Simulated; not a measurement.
**Na2MoO4: a single-point run**

Aim: the field gradients at the nuclei of Na2MoO4, from a sound single-point run.

Method: DFT, PBE, plane-wave PAW, default files, scalar-relativistic, frozen cores.

**1. The system as given**

The structure is cubic, space group Fd-3m (No. 227). Conventional cell: a = 9.031 Å, b = 9.031 Å, c = 9.031 Å, α = 90.00°, β = 90.00°, γ = 90.00°. Around Na (site symmetry -3m) lie 6 O at 2.37 Å. Around Mo (site symmetry -43m) lie 4 O at 1.77 Å. Around O (site symmetry 3m) lie 1 Mo at 1.77 Å and 3 Na at 2.37 Å.

As a file:

```xyz
14
Lattice="0.0000 4.5156 4.5156 4.5156 0.0000 4.5156 4.5156 4.5156 0.0000" Properties=species:S:1:pos:R:3 pbc="T T T"
Na    1.1289    1.1289    1.1289
Na    1.1289    3.3867    3.3867
Na    3.3867    3.3867    1.1289
Na    3.3867    1.1289    3.3867
Mo    4.5156    4.5156    4.5156
Mo    6.7735    6.7735    6.7735
O     7.7967    7.7967    7.7967
O     3.4924    5.5389    5.5389
O     5.5389    5.5389    3.4924
O     5.5389    3.4924    5.5389
O     5.7502    5.7502    7.7967
O     5.7502    7.7967    5.7502
O     3.4924    3.4924    3.4924
O     7.7967    5.7502    5.7502
```

**2. Running it**

Input file input.yaml:

```yaml
crystal:
  lattice:
    - [0.0, 4.5156359413, 4.5156359413]
    - [4.5156359413, 0.0, 4.5156359413]
    - [4.5156359413, 4.5156359413, 0.0]
  atoms:
    - { symbol: Na, position: [0.125, 0.125, 0.125] }
    - { symbol: Na, position: [0.625, 0.125, 0.125] }
    - { symbol: Na, position: [0.125, 0.125, 0.625] }
    - { symbol: Na, position: [0.125, 0.625, 0.125] }
    - { symbol: Mo, position: [0.5, 0.5, 0.5] }
    - { symbol: Mo, position: [0.75, 0.75, 0.75] }
    - { symbol: O, position: [0.86330151, 0.86330151, 0.86330151] }
    - { symbol: O, position: [0.83990453, 0.38669849, 0.38669849] }
    - { symbol: O, position: [0.38669849, 0.38669849, 0.83990453] }
    - { symbol: O, position: [0.38669849, 0.83990453, 0.38669849] }
    - { symbol: O, position: [0.86330151, 0.86330151, 0.41009547] }
    - { symbol: O, position: [0.86330151, 0.41009547, 0.86330151] }
    - { symbol: O, position: [0.38669849, 0.38669849, 0.38669849] }
    - { symbol: O, position: [0.41009547, 0.86330151, 0.86330151] }
kpoints:
  mp_grid: { grid: [5, 4, 6] }
scf:
  occupations: { method: fermi_dirac, width: 0.02 }
  max_iter: 100
hamiltonian:
  xc: pbe
  pseudopotentials: { kind: paw, frozen_core: stored }
output:
  forces: true
  stress: true
  populations: true
  efg: { quadrupole_moments_barn: { Na: 0.104, Mo: -0.022, O: -0.02558 } }
```

Run with:

```bash
$ dft run input.yaml --threads 1 --pin off --max-ram 3072MiB --backend cpu --events-out ev --progress --plain --runs-dir out
```

What happens when this is run?

The program finished normally, with warnings (gradients without spin orbit, symmetry narrowed by mesh). Its log warns: «crystal.symmetry: narrowed to the stabiliser of the k-point mesh — unitary ops 48 → 2; excluded 46 operations that carry a point of the 5×4×6 mesh (shift [0, 0 ...»

Look at the input: kpoints.mp_grid.grid is [5, 4, 6]. The risk: uneven k-mesh. The run converged, but that does not make its result sound.

The test: set kpoints.mp_grid.grid to [5, 5, 5].

Cost: of two timed runs behind this (inputs of 14 atoms), the shorter took 3.4 s of wall time and the longer 17 s, on one thread of AMD EPYC 9R45 (Zen 5). The hosts were shared, so the times are rough. The program was a development build.
